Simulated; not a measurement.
**Bands of LuPt3**

```yaml
crystal:
  lattice:
    - [4.02700, 0.00000, 0.00000]
    - [0.00000, 4.02700, 0.00000]
    - [0.00000, 0.00000, 4.02700]
  atoms:
    - { symbol: Lu, position: [0.00000, 0.00000, 0.00000] }
    - { symbol: Pt, position: [0.00000, 0.50000, 0.50000] }
    - { symbol: Pt, position: [0.50000, 0.00000, 0.50000] }
    - { symbol: Pt, position: [0.50000, 0.50000, 0.00000] }
```

Atoms are numbered in the order listed.

The cell comes from COD entry 1523563, which wasn't checked; take it as a given geometry.

Spin polarisation is left out, and whether a magnetic state lies lower isn't shown here.

No spin–orbit coupling, which matters for the heavy atoms here.

Computed with DFT, LDA, all-electron LAPW, scalar-relativistic.

Settings: a Γ-centred 8×8×8 k mesh, Fermi–Dirac smearing of 0.03 eV, basis error target 1 meV/atom, no spin polarisation.

Points in fractions of the reciprocal vectors of this cell: Γ (0, 0, 0), X (0, 0.5, 0), M (0.5, 0.5, 0), R (0.5, 0.5, 0.5). The path runs Γ–X–M–Γ–R–X–R–M. Energies are in eV from the Fermi level; (×n) counts levels within 4 meV of each other, which need not be degenerate by symmetry.

Question: Metal or insulator at this level of theory?

Answer: No gap opens: metallic or semimetallic.

Question: Tabulate bands 79 to 86, counted from the lowest band of the run, along the path.

Answer: 
```csv
k (1/Å),point,band 79,band 80,band 81,band 82,band 83,band 84,band 85,band 86
0.00,Γ,-0.99,-0.04,0.43,0.43,0.43,2.77,2.77,2.77
0.11,,-0.98,-0.09,0.21,0.21,0.43,2.25,2.91,2.91
0.22,,-0.96,-0.31,-0.31,-0.25,0.43,1.24,3.13,3.13
0.33,,-0.95,-0.91,-0.91,-0.49,0.16,0.43,3.18,3.18
0.45,,-1.48,-1.48,-1.02,-0.84,-0.72,0.43,3.01,3.01
0.56,,-1.79,-1.79,-1.65,-1.32,-0.76,0.43,2.76,2.76
0.67,,-2.10,-1.80,-1.80,-1.64,-0.75,0.43,2.55,2.55
0.78,X,-2.23,-1.78,-1.78,-1.77,-0.74,0.43,2.47,2.47
0.89,,-2.32,-1.77,-1.75,-1.65,-0.81,0.30,2.40,2.57
1.00,,-2.49,-1.74,-1.70,-1.42,-0.98,-0.04,2.23,2.80
1.11,,-2.58,-1.70,-1.68,-1.26,-1.18,-0.45,2.03,3.05
1.23,,-2.70,-1.76,-1.63,-1.59,-1.02,-0.86,1.90,2.72
1.34,,-2.58,-1.97,-1.90,-1.55,-1.22,-1.00,1.86,2.29
1.45,,-2.32,-2.26,-2.08,-1.48,-1.46,-1.12,1.87,1.98
1.56,M,-2.38,-2.15,-2.15,-1.55,-1.45,-1.23,1.88,1.88
1.72,,-2.34,-2.19,-2.09,-1.54,-1.35,-1.01,1.88,2.06
1.88,,-2.24,-1.97,-1.74,-1.73,-0.96,-0.70,1.89,2.53
2.03,,-2.00,-1.75,-1.71,-1.25,-0.53,-0.40,1.93,3.12
2.19,,-1.49,-1.46,-1.21,-0.77,-0.14,0.18,2.04,3.64
2.35,,-1.12,-1.05,-0.67,-0.37,0.17,1.21,2.23,3.43
2.51,,-1.00,-0.17,0.01,0.07,0.36,2.26,2.52,3.03
2.66,Γ,-0.99,-0.04,0.43,0.43,0.43,2.77,2.77,2.77
2.86,,-1.05,-0.22,-0.15,-0.15,0.33,2.28,2.64,2.64
3.05,,-1.36,-1.20,-1.20,-0.81,0.23,1.23,2.50,2.50
3.24,,-2.29,-1.61,-1.39,-1.39,0.16,0.28,2.38,2.38
3.44,,-2.33,-2.33,-1.59,-1.59,-0.11,0.10,2.24,2.24
3.63,,-2.19,-2.19,-1.59,-1.59,0.06,0.11,1.98,1.98
3.82,,-2.12,-0.93,-0.69,-0.69,0.02,0.61,1.50,1.50
4.01,R,-2.13,-0.21,0.01,0.01,0.01,1.02,1.02,1.02
4.17,,-2.09,-0.75,-0.46,-0.46,-0.01,0.63,1.39,1.43
4.33,,-2.03,-1.91,-1.21,-1.07,-0.15,-0.07,1.95,2.02
4.49,,-2.18,-2.12,-1.77,-1.63,-0.73,-0.17,2.35,2.54
4.65,,-2.19,-2.08,-1.89,-1.77,-0.94,-0.24,2.52,2.67
4.80,,-2.36,-1.85,-1.80,-1.29,-1.19,-0.17,2.53,2.59
4.96,,-2.38,-1.80,-1.74,-1.54,-0.87,0.19,2.49,2.52
5.12,X,-2.23,-1.78,-1.78,-1.77,-0.74,0.43,2.47,2.47
6.22,R,-2.13,-0.21,0.01,0.01,0.01,1.02,1.02,1.02
6.33,,-2.09,-0.46,-0.27,-0.27,-0.04,0.85,1.22,1.22
6.44,,-2.00,-1.02,-0.80,-0.80,-0.20,0.44,1.51,1.51
6.56,,-1.87,-1.67,-1.38,-1.38,-0.45,-0.08,1.70,1.70
6.67,,-2.30,-1.90,-1.90,-1.73,-0.75,-0.56,1.81,1.81
6.78,,-2.74,-2.16,-2.16,-1.59,-1.09,-0.94,1.85,1.85
6.89,,-2.51,-2.17,-2.17,-1.49,-1.40,-1.16,1.88,1.88
7.00,M,-2.38,-2.15,-2.15,-1.55,-1.45,-1.23,1.88,1.88
```

The run behind this (4 atoms in its input) took 4.1 min (wall time) on one thread of Arm Neoverse V1, with a peak memory of 0.76 GiB. Command: `dft run input.yaml --threads 1 --pin off --max-ram 4096MiB --backend cpu --events-out ev --progress --plain --runs-dir out`. The host was shared, and the program was a development build.
